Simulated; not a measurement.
Ba2TaBiO6 (C2/m) from a database of computed structures at its r2SCAN geometry, run in a PAW code at 2 levels of theory. No magnetic order and no zero-point or thermal motion.

The PBE+SOC input:
```yaml
crystal:
  lattice:
    - [5.2306910705, -3.0228547655, -0.0026553395]
    - [5.2306910705, 3.0228547655, -0.0026553395]
    - [-3.5263518924, 0.0, 4.9886855668]
  atoms:
    - { symbol: Ba, position: [0.2488440411, 0.2488440411, 0.2441874741] }
    - { symbol: Ba, position: [0.7511559589, 0.7511559589, 0.7558125259] }
    - { symbol: Ta, position: [0.5, 0.5, 0.0] }
    - { symbol: Bi, position: [0.0, 0.0, 0.5] }
    - { symbol: O, position: [0.6974851044, 0.2329934195, 0.1926379542] }
    - { symbol: O, position: [0.3025148956, 0.7670065805, 0.8073620458] }
    - { symbol: O, position: [0.2329934195, 0.6974851044, 0.1926379542] }
    - { symbol: O, position: [0.271212727, 0.271212727, 0.7071959674] }
    - { symbol: O, position: [0.7670065805, 0.3025148956, 0.8073620458] }
    - { symbol: O, position: [0.728787273, 0.728787273, 0.2928040326] }
kpoints:
  mp_grid: { grid: [6, 6, 6] }
  band_path:
    path:
      - [0.0, 0.0, 0.0]
      - [-0.3753032862, 0.3753032862, 0.0]
      - [-0.6246967138, -0.3753032862, 0.0]
      - [-0.5, -0.5, 0.0]
      - [-0.5, -0.5, 0.5]
      - [-0.7486398278, -0.2513601722, 0.5]
      - [-0.2513601722, 0.2513601722, 0.5]
      - [0.0, 0.0, 0.5]
      - [-0.5, 0.0, 0.5]
      - [0.0, 0.5, 0.0]
    npoints: 1
hamiltonian:
  xc: pbe
scf:
  occupations: { method: fixed }
  n_extra_bands: 12
magnetization:
  noncollinear: true
  spin_orbit: true
output:
  forces: true
  stress: true
  eigenvalues: true
```

Main results, then, where recorded, the levels near the gap in eV from the Fermi energy (columns number the bands from 0), one row a point of the path (Γ, C, C₂, Y₂, M₂, D, D₂, A, L₂, V₂):
```
Crystal: 10 atoms, lattice volume = 157.702 Å³
Symmetry: 4 space group operations + 4 with time reversal
Magnetic group: BNS 12.59 (UNI 66)
```
```
Basis set: ecut = 420 eV, 3113 PW (Γ)
Bands: 96, of which v1, the nominal top of the filled ones, is band 84 counted from 1 (83 counted from 0)
k-points: 68 of 216
Free energy (F): -37716.468487 eV
Fermi energy:    10.584537 eV
--- Forces (eV/Å), atoms counted from 1 ---
  atom   1  Ba      0.00526      0.00000    -0.00606
  atom   2  Ba    -0.00526      0.00000      0.00606
  atom   3  Ta      0.00000      0.00000      0.00000
  atom   4  Bi      0.00000      0.00000      0.00000
  atom   5  O     -0.09566    -0.05394    -0.00928
  atom   6  O       0.09566      0.05394      0.00928
  atom   7  O     -0.09566      0.05394    -0.00928
  atom   8  O       0.00791      0.00000    -0.13710
  atom   9  O       0.09566    -0.05394      0.00928
  atom  10  O     -0.00791      0.00000      0.13710
--- Stress (GPa, compression-positive) ---
        3.272588       0.000000       0.031805
        0.000000       3.234701       0.000000
        0.031806       0.000000       3.296231
  P = ⅓ Tr σ = 3.2678 GPa (32.678 kbar)
```

PBE+SOC gives an indirect gap of 1.94 eV, from V₂ to M₂; the least direct gap is 2.00 eV at M₂.

r2SCAN. Against the first input these blocks differ (the band path and keys that only write files left aside):
```yaml
hamiltonian:
  xc: r2scan
scf:
  occupations: { method: fixed }
  n_extra_bands: 6
```
(magnetization left out)

```
Basis set: ecut = 500 eV, 3941 PW (Γ)
Bands: 48, of which v1, the nominal top of the filled ones, is band 42 counted from 1 (41 counted from 0)
k-points: 68 of 216
Free energy (F): -37707.895429 eV
Fermi energy:    10.373316 eV
--- Forces (eV/Å), atoms counted from 1 ---
  atom   1  Ba      0.00058      0.00000      0.00097
  atom   2  Ba    -0.00058      0.00000    -0.00097
  atom   3  Ta      0.00000      0.00000      0.00000
  atom   4  Bi      0.00000      0.00000      0.00000
  atom   5  O       0.00087      0.00059      0.00067
  atom   6  O     -0.00087    -0.00059    -0.00067
  atom   7  O       0.00087    -0.00059      0.00067
  atom   8  O     -0.00039      0.00000    -0.00172
  atom   9  O     -0.00087      0.00059    -0.00067
  atom  10  O       0.00039      0.00000      0.00172
--- Stress (GPa, compression-positive) ---
        0.006897       0.000000      -0.002140
        0.000000       0.005759       0.000000
       -0.002141       0.000000       0.012825
  P = ⅓ Tr σ = 0.0085 GPa (0.085 kbar)
```
```tsv
band_39	band_40	band_41	band_42	band_43	band_44
-1.580	-1.485	-0.959	3.664	3.692	3.776
-1.845	-1.547	-1.168	3.499	4.086	4.237
-1.845	-1.547	-1.168	3.499	4.086	4.237
-1.946	-1.903	-1.411	3.531	4.409	4.450
-1.701	-1.550	-0.052	2.843	3.192	3.977
-1.624	-1.612	-0.813	3.691	3.802	4.352
-1.624	-1.612	-0.813	3.691	3.802	4.352
-1.675	-1.604	-0.020	2.932	3.469	3.781
-2.016	-1.940	-1.084	3.601	4.395	4.463
-1.805	-1.690	0.000	3.083	3.368	3.742
```

The r2SCAN gap is indirect, 2.84 eV (V₂ to M₂), below the direct gap of 2.90 eV at M₂. The mean stress is close to zero (0.01 GPa).

Totals of different functionals, or with and without spin-orbit coupling, can't be compared.

Only the levels marked +SOC include spin-orbit coupling.

Timing: 5 timed runs behind this (inputs of 10 atoms) took 18 s to 2.3 min of wall time each (median 27 s), on 2 threads of AMD EPYC 7R13 (Zen 3), plus one NVIDIA H100 GPU for one of the runs. Among them: PBE band structure, 18 s on 2 threads; r2SCAN single point, 27 s on 2 threads; PBE relaxation, 81 s on 2 threads; r2SCAN relaxation, 2.3 min on 2 threads. Launch command of the longest: `dft run input.yaml --threads 2 --pin off --max-ram 18432MiB --backend cpu --events-out ev --progress --plain --runs-dir out`. The times give a sense of scale, and aren't a controlled comparison. The hosts were shared, so the times are rough. The program was a development build.
